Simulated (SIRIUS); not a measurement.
AlAs in SIRIUS: convergence with density cutoff

Input of the first run (density cutoff 2666.7 eV); the others differ in this setting and in those tied to it:

File sirius.json:

```json
{
  "control": {
    "processing_unit": "cpu",
    "verbosity": 2,
    "num_bands_to_print": 10,
    "print_forces": true,
    "print_stress": true
  },
  "parameters": {
    "electronic_structure_method": "pseudopotential",
    "xc_functionals": ["XC_GGA_X_PBE_SOL", "XC_GGA_C_PBE_SOL"],
    "gk_cutoff": 6.4,
    "pw_cutoff": 14.0,
    "ngridk": [6, 6, 6],
    "shiftk": [0, 0, 0],
    "smearing": "cold",
    "smearing_width": 0.0018374661,
    "num_bands": 10,
    "num_mag_dims": 0,
    "num_dft_iter": 100,
    "energy_tol": 1e-08,
    "density_tol": 1e-06
  },
  "iterative_solver": {
    "type": "davidson",
    "min_tolerance": 1e-10
  },
  "mixer": {
    "type": "anderson",
    "beta": 0.7,
    "max_history": 8
  },
  "settings": {
    "tol_ne": 1e-10
  },
  "unit_cell": {
    "lattice_vectors": [
      [0.0, 5.348680823141, 5.348680823141],
      [5.348680823141, 0.0, 5.348680823141],
      [5.348680823141, 5.348680823141, 0.0]
    ],
    "atom_coordinate_units": "lattice",
    "atom_types": ["As", "Al"],
    "atom_files": {
      "Al": "Al.json",
      "As": "As.json"
    },
    "atoms": {
      "As": [
        [0.737506, 0.755915, 0.760192]
      ],
      "Al": [
        [-0.021117, -0.003774, 0.03529]
      ]
    }
  }
}
```

Potentials or basis: GBRV 1.5 PBEsol (ultrasoft).

The run is started by

```console
$ upf_to_json al_pbesol_v1.uspp.F.UPF
$ upf_to_json as_pbesol_v1.uspp.F.UPF
$ OMP_NUM_THREADS=1 sirius.scf --input=sirius.json --output=out.json --task=0
```

The cell isn't the ideal one: atoms moved at random, drawn with an rms of 0.1 Å.

Hardware: 1 thread of Arm Neoverse V1 (shared host).

```csv
density cutoff,energy less the tightest run (meV/atom),pressure (GPa),SCF cycles,CPU time (s),peak memory (GiB)
2666.7 eV,-0.14,1.00,20,64,0.37
3483.1 eV,-0.01,0.96,22,72,0.41
4408.2 eV,0.02,0.96,21,70,0.45
5442.3 eV,0.02,0.95,21,69,0.5
7197.4 eV,0.00,0.96,22,78,0.59
9197.4 eV,0.00,0.96,21,78,0.74
12245.1 eV,0.00,0.96,21,80,0.88
```

Against the tightest run, the energy stays within 1 meV/atom from 2666.7 eV on; the pressure stays within 0.1 GPa from 2666.7 eV on. The tightest run that finished is the yardstick and may itself not be fully converged.
